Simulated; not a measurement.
**CsAu: convergence with the PAW cutoff**

The task here is to estimate one member of a computed series from the others.

Program: an electronic-structure code. Level of theory: DFT, LDA, PAW with the program's default frozen-core files, scalar-relativistic. These are calculated values, not measurements.

**Starting point**

The structure is cubic, space group Pm-3m (No. 221). The conventional cell has a = 4.283 Å, b = 4.283 Å, c = 4.283 Å, α = 90.00°, β = 90.00°, γ = 90.00°. Cs (site symmetry m-3m) has 8 Au at 3.71 Å as nearest neighbours. Au (site symmetry m-3m) has 8 Cs at 3.71 Å as nearest neighbours.

Structure file:

```xyz
2
Lattice="4.2829 0.0000 0.0000 0.0000 4.2829 0.0000 0.0000 0.0000 4.2829" Properties=species:S:1:pos:R:3 pbc="T T T"
Cs    0.0000    0.0000    0.0000
Au    2.1414    2.1414    2.1414
```

Structure from a Materials Project entry, not relaxed further.

Atoms are numbered in the order of the input: Cs1, Au2.

The first run:

The input, input.yaml:

```yaml
crystal:
  lattice:
    - [4.28285436, 0.0, 0.0]
    - [0.0, 4.28285436, 0.0]
    - [0.0, 0.0, 4.28285436]
  atoms:
    - { symbol: Cs, position: [0.0, 0.0, 0.0] }
    - { symbol: Au, position: [0.5, 0.5, 0.5] }
kpoints:
  mp_grid: { grid: [7, 7, 7] }
scf:
  occupations: { method: fermi_dirac, width: 0.02 }
hamiltonian:
  xc: lda
  pseudopotentials: { kind: paw }
output:
  forces: true
  stress: true
  eigenvalues: true
  efg: { contact_densities: true }
  write_density: true
  write_potential: true
  elf: true
  volumetric_format: npy
basis:
  ecutwfc: 250
```

Run with:

```bash
dft run input.yaml --threads 1 --pin off --max-ram 2048MiB --backend cpu --events-out ev --progress --plain --runs-dir out
```

Among the steps run: With PAW files, cutoff 250 eV; With PAW files, cutoff 300 eV; With PAW files, cutoff 350 eV; With PAW files, cutoff 500 eV; With PAW files, cutoff 600 eV.

One table of the session follows, with a row left open; its other results are not shown here.

It belongs to the step «The sweep in one table». 

```
cutoff (eV)  pressure (GPa)
        250           -2.19
        300           -2.32
        350               ?
        500           -2.31
        600           -2.31
```

Q: Estimate the row for cutoff (eV) = 350 from the others.

Worked estimate for «pressure (GPa)». A straight line through the neighbours (300, -2.32) and (500, -2.31) gives -2.32 + (-2.31 + 2.32) × (350 − 300) / (500 − 300) = -2.32; a parabola fitted to 4 rows on both sides gives -2.31.

**Answer.** pressure (GPa): -2.30. In «pressure (GPa)» the line misses by -0.02 and the parabola by -0.01. Between these rows the values bend or scatter more than so simple an estimate can follow.

Energies are those extrapolated to zero smearing.

Limits of these values: Warnings in the runs' records: gradients without spin orbit, cutoff below recommended.

Run times: 5 timed runs behind this (inputs of 2 atoms) took 3.5 to 4.9 s of wall time each (median 4.2 s), on one thread of Arm Neoverse V1. The hosts were shared with other jobs. The program was a development build.
